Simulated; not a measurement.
# NiSe: a line through a two-coordinate scan, part 2 of 2

Aim: follow the energy of NiSe (P6_3/mmc, No. 194; 4 atoms in the cell) along one coordinate, total spin moment of the cell, held fixed, with the other held at volume per atom = 15.48 Å³.

DFT PBE, scalar-relativistic, plane waves, PAW.

### 8 Grid point (15.48 Å³, 1.25 μB)

input.yaml reads:

```yaml
crystal:
  lattice:
    - [3.7024618145, 0.0, 0.0]
    - [-1.8512309073, 3.2064259879, 0.0]
    - [0.0, 0.0, 5.2164733046]
  atoms:
    - { symbol: Ni, position: [0.0, 0.0, 0.0], spin: 0.625 }
    - { symbol: Ni, position: [0.0, 0.0, 0.5], spin: 0.625 }
    - { symbol: Se, position: [0.3333333333, 0.6666666667, 0.25] }
    - { symbol: Se, position: [0.6666666667, 0.3333333333, 0.75] }
basis:
  ecutwfc: 520.0
kpoints:
  mp_grid: { grid: [15, 15, 8] }
hamiltonian:
  xc: pbe
scf:
  occupations: { method: gaussian, width: 0.15 }
  lower_state_search: "off"
output:
  forces: true
  stress: true
  eigenvalues: true
  populations: true
magnetization:
  spin_polarized: true
  initial_magnetization: 1.25
  spin_locking: { lock_magnetization: hard }
```

Launch:

```bash
$ dft run input.yaml --threads 4 --pin off --max-ram 8192MiB --backend cpu --events-out ev --progress --plain --runs-dir out
```

Output, cut to the lines that bear on the results:

```text
[...]
SCF converged after 11 iterations
Stability checked in part: among states of this total moment the steps that led to this state did not find it unstable. No probe was made; neither looks for a lower state of another moment (fixed_total_moment; see scf.lower_state_search)
Magnetization: 1.2500 μB (34.6250 up, 33.3750 down)
Absolute magnetization: 1.2506 μB (∫|ρ↑−ρ↓|, with the PAW one-centre terms)
Spin contamination: 0.0061 ħ² per cell (⟨S²⟩ above its minimum at these occupations)
Per-site moments (μB) at R_I (Å): [(0.45527488777247577, 1.032909590735229), (0.45527488777247566, 1.032909590735229), (0.11099163891306664, 1.032909590735229), (0.11099163891306657, 1.032909590735229)]
Free energy (F): -22618.401444 eV
[...]
E sigma→0 (E₀):  -22618.382078 eV
Entropy (-TS):   -0.038731 eV (-9.683 meV/atom)
Fermi energy:    14.124366 (↑ 14.352238, ↓ 13.896493) eV
[...]
--- Forces (eV/Å), atoms counted from 1 ---
  atom   1  Ni    -0.00000000    -0.00000000     0.00000000
  atom   2  Ni    -0.00000000     0.00000000     0.00000000
  atom   3  Se    -0.00000000     0.00000000     0.00000000
  atom   4  Se     0.00000000    -0.00000000     0.00000000
[...]
--- Stress (GPa, compression-positive) ---
        1.194140      -0.000000       0.000000
       -0.000000       1.194140       0.000000
        0.000000       0.000000       0.852574
  P = ⅓ Tr σ = 1.0803 GPa (10.803 kbar)
--- Band table (eV; the first three rows and the last of 270) ---
[...]
--- Löwdin populations: 4 sites ---
  site symbol       q [e]    m [muB]
     0     Ni     17.4609     0.4234
     1     Ni     17.4609     0.4234
     2     Se     16.3311     0.1976
     3     Se     16.3311     0.1976
  spilling = 0.006118 (of n_electrons = 68.000000)
```

Wall time 19 s (4 threads of Arm Neoverse V1, shared host); peak memory 0.88 GiB.

### 9 Grid point (15.48 Å³, 1.50 μB)

Edit input.yaml of step 8 so:

```diff
@@ -6,4 +6,4 @@
   atoms:
-    - { symbol: Ni, position: [0.0, 0.0, 0.0], spin: 0.625 }
-    - { symbol: Ni, position: [0.0, 0.0, 0.5], spin: 0.625 }
+    - { symbol: Ni, position: [0.0, 0.0, 0.0], spin: 0.75 }
+    - { symbol: Ni, position: [0.0, 0.0, 0.5], spin: 0.75 }
     - { symbol: Se, position: [0.3333333333, 0.6666666667, 0.25] }
@@ -26,3 +26,3 @@
   spin_polarized: true
-  initial_magnetization: 1.25
+  initial_magnetization: 1.5
   spin_locking: { lock_magnetization: hard }
```

Launch:

```bash
$ dft run input.yaml --threads 4 --pin off --max-ram 8192MiB --backend cpu --events-out ev --progress --plain --runs-dir out
```

Output, cut to the lines that bear on the results:

```text
[...]
SCF converged after 12 iterations
Stability checked in part: among states of this total moment the steps that led to this state did not find it unstable. No probe was made; neither looks for a lower state of another moment (fixed_total_moment; see scf.lower_state_search)
Magnetization: 1.5000 μB (34.7500 up, 33.2500 down)
Absolute magnetization: 1.5008 μB (∫|ρ↑−ρ↓|, with the PAW one-centre terms)
Spin contamination: 0.0076 ħ² per cell (⟨S²⟩ above its minimum at these occupations)
Per-site moments (μB) at R_I (Å): [(0.5436315016996526, 1.032909590735229), (0.5436315016996525, 1.032909590735229), (0.13534706804403115, 1.032909590735229), (0.13534706804403127, 1.032909590735229)]
Free energy (F): -22618.339325 eV
[...]
E sigma→0 (E₀):  -22618.320062 eV
Entropy (-TS):   -0.038526 eV (-9.631 meV/atom)
Fermi energy:    14.131989 (↑ 14.401700, ↓ 13.862278) eV
[...]
--- Forces (eV/Å), atoms counted from 1 ---
  atom   1  Ni    -0.00000000    -0.00000000     0.00000000
  atom   2  Ni     0.00000000    -0.00000000     0.00000000
  atom   3  Se     0.00000000     0.00000000     0.00000000
  atom   4  Se     0.00000000    -0.00000000     0.00000000
[...]
--- Stress (GPa, compression-positive) ---
        1.582388      -0.000000       0.000000
       -0.000000       1.582388       0.000000
        0.000000       0.000000       1.296362
  P = ⅓ Tr σ = 1.4870 GPa (14.870 kbar)
--- Band table (eV; the first three rows and the last of 270) ---
[...]
--- Löwdin populations: 4 sites ---
  site symbol       q [e]    m [muB]
     0     Ni     17.4526     0.5051
     1     Ni     17.4526     0.5051
     2     Se     16.3395     0.2402
     3     Se     16.3395     0.2402
  spilling = 0.006113 (of n_electrons = 68.000000)
```

It took 20 s on 4 threads of Arm Neoverse V1, shared host; peak memory 0.88 GiB.

### 10 The run at (15.48 Å³, 1.75 μB)

Edit input.yaml of step 9 so:

```diff
@@ -6,4 +6,4 @@
   atoms:
-    - { symbol: Ni, position: [0.0, 0.0, 0.0], spin: 0.75 }
-    - { symbol: Ni, position: [0.0, 0.0, 0.5], spin: 0.75 }
+    - { symbol: Ni, position: [0.0, 0.0, 0.0], spin: 0.875 }
+    - { symbol: Ni, position: [0.0, 0.0, 0.5], spin: 0.875 }
     - { symbol: Se, position: [0.3333333333, 0.6666666667, 0.25] }
@@ -26,3 +26,3 @@
   spin_polarized: true
-  initial_magnetization: 1.5
+  initial_magnetization: 1.75
   spin_locking: { lock_magnetization: hard }
```

Launch:

```bash
$ dft run input.yaml --threads 4 --pin off --max-ram 8192MiB --backend cpu --events-out ev --progress --plain --runs-dir out
```

Output, cut to the lines that bear on the results:

```text
Warning: output.stress: scf.convergence.dr2_threshold = 1e-7 eV (the SCF's general default) is looser than the 4e-10 eV advised for a printed stress (1e-10 eV for each atom of the cell: 4). What an SCF threshold leaves in a stress goes as its square root, and in the free energy as the [...]
Warning: RAYON_NUM_THREADS=4 ignored (pool sized by the plan → 4); use --threads N
[...]
[... 4 set-up lines as earlier in the session ...]
[...]
Crystal: 4 atoms, lattice volume = 61.928 Å³
Basis set: ecut = 520 eV, 1651 PW (Γ), exchange–correlation on 60×60×80 points (8 copies of the dense FFT grid, shifted against one another)
Bands: 42, of which v1, the nominal top of the filled ones, is band 34 counted from 1 (33 counted from 0)
[... 2 set-up lines as earlier in the session ...]
[...]
Per-site moments (μB) at R_I (Å): [(0.6301707542931796, 1.032909590735229), (0.6301707542931799, 1.032909590735229), (0.16107670473511468, 1.032909590735229), (0.16107670473511476, 1.032909590735229)]
Free energy (F): -22618.266421 eV
[...]
E sigma→0 (E₀):  -22618.247120 eV
Entropy (-TS):   -0.038603 eV (-9.651 meV/atom)
Fermi energy:    14.138102 (↑ 14.451616, ↓ 13.824588) eV
[...]
--- Forces (eV/Å), atoms counted from 1 ---
  atom   1  Ni     0.00000000     0.00000000     0.00000000
  atom   2  Ni    -0.00000000     0.00000000     0.00000000
  atom   3  Se    -0.00000000     0.00000000     0.00000000
  atom   4  Se     0.00000000    -0.00000000     0.00000000
[...]
--- Stress (GPa, compression-positive) ---
        1.993989      -0.000000       0.000000
       -0.000000       1.993989       0.000000
        0.000000       0.000000       1.898727
  P = ⅓ Tr σ = 1.9622 GPa (19.622 kbar)
--- Band table (eV; the first three rows and the last of 270) ---
[...]
--- Löwdin populations: 4 sites ---
  site symbol       q [e]    m [muB]
     0     Ni     17.4436     0.5850
     1     Ni     17.4436     0.5850
     2     Se     16.3489     0.2847
     3     Se     16.3489     0.2847
  spilling = 0.006103 (of n_electrons = 68.000000)
```

It took 20 s on 4 threads of Arm Neoverse V1, shared host; peak memory 0.88 GiB.

### 11 The run at (15.48 Å³, 2.00 μB)

Edit input.yaml of step 10 so:

```diff
@@ -6,4 +6,4 @@
   atoms:
-    - { symbol: Ni, position: [0.0, 0.0, 0.0], spin: 0.875 }
-    - { symbol: Ni, position: [0.0, 0.0, 0.5], spin: 0.875 }
+    - { symbol: Ni, position: [0.0, 0.0, 0.0], spin: 1.0 }
+    - { symbol: Ni, position: [0.0, 0.0, 0.5], spin: 1.0 }
     - { symbol: Se, position: [0.3333333333, 0.6666666667, 0.25] }
@@ -26,3 +26,3 @@
   spin_polarized: true
-  initial_magnetization: 1.75
+  initial_magnetization: 2.0
   spin_locking: { lock_magnetization: hard }
```

Launch:

```bash
$ dft run input.yaml --threads 4 --pin off --max-ram 8192MiB --backend cpu --events-out ev --progress --plain --runs-dir out
```

Output, cut to the lines that bear on the results:

```text
[...]
SCF converged after 11 iterations
Stability checked in part: among states of this total moment the steps that led to this state did not find it unstable. No probe was made; neither looks for a lower state of another moment (fixed_total_moment; see scf.lower_state_search)
Magnetization: 2.0000 μB (35.0000 up, 33.0000 down)
Absolute magnetization: 2.0013 μB (∫|ρ↑−ρ↓|, with the PAW one-centre terms)
Spin contamination: 0.0100 ħ² per cell (⟨S²⟩ above its minimum at these occupations)
Per-site moments (μB) at R_I (Å): [(0.7140077679127044, 1.032909590735229), (0.7140077679127041, 1.032909590735229), (0.1887286412492983, 1.032909590735229), (0.1887286412492981, 1.032909590735229)]
Free energy (F): -22618.182551 eV
[...]
E sigma→0 (E₀):  -22618.163452 eV
Entropy (-TS):   -0.038198 eV (-9.549 meV/atom)
Fermi energy:    14.137075 (↑ 14.494827, ↓ 13.779324) eV
[...]
--- Forces (eV/Å), atoms counted from 1 ---
  atom   1  Ni     0.00000000    -0.00000000    -0.00000000
  atom   2  Ni    -0.00000000     0.00000000     0.00000000
  atom   3  Se     0.00000000     0.00000000     0.00000000
  atom   4  Se     0.00000000    -0.00000000     0.00000000
[...]
--- Stress (GPa, compression-positive) ---
        2.449599       0.000000       0.000000
       -0.000000       2.449599       0.000000
        0.000000       0.000000       2.608634
  P = ⅓ Tr σ = 2.5026 GPa (25.026 kbar)
--- Band table (eV; the first three rows and the last of 270) ---
[...]
--- Löwdin populations: 4 sites ---
  site symbol       q [e]    m [muB]
     0     Ni     17.4335     0.6621
     1     Ni     17.4335     0.6621
     2     Se     16.3594     0.3319
     3     Se     16.3594     0.3319
  spilling = 0.006091 (of n_electrons = 68.000000)
```

Wall time 18 s (4 threads of Arm Neoverse V1, shared host); peak memory 0.88 GiB.

### 12 Results

What follows sums up all 2 parts.

| total spin moment of the cell, held fixed (μB) | step | energy (meV/atom) | pressure (GPa) | absolute magnetic moment (μB per cell) |
| --- | --- | --- | --- | --- |
| 0.00 | 3 | 0 | 0.04 | 0.00 |
| 0.25 | 4 | 1.4 | 0.08 | 0.25 |
| 0.50 | 5 | 6 | 0.22 | 0.50 |
| 0.75 | 6 | 13 | 0.45 | 0.75 |
| 1.00 | 7 | 24 | 0.73 | 1.00 |
| 1.25 | 8 | 37 | 1.08 | 1.25 |
| 1.50 | 9 | 52 | 1.49 | 1.50 |
| 1.75 | 10 | 70 | 1.96 | 1.75 |
| 2.00 | 11 | 91 | 2.50 | 2.00 |

Energies count from the lowest point of the line.

What this shows: The highest point computed, at 2.00 μB, lies 91 meV/atom above the lowest. This is one cut through a surface in two coordinates; it holds the lowest point sampled, which need not be a minimum. 
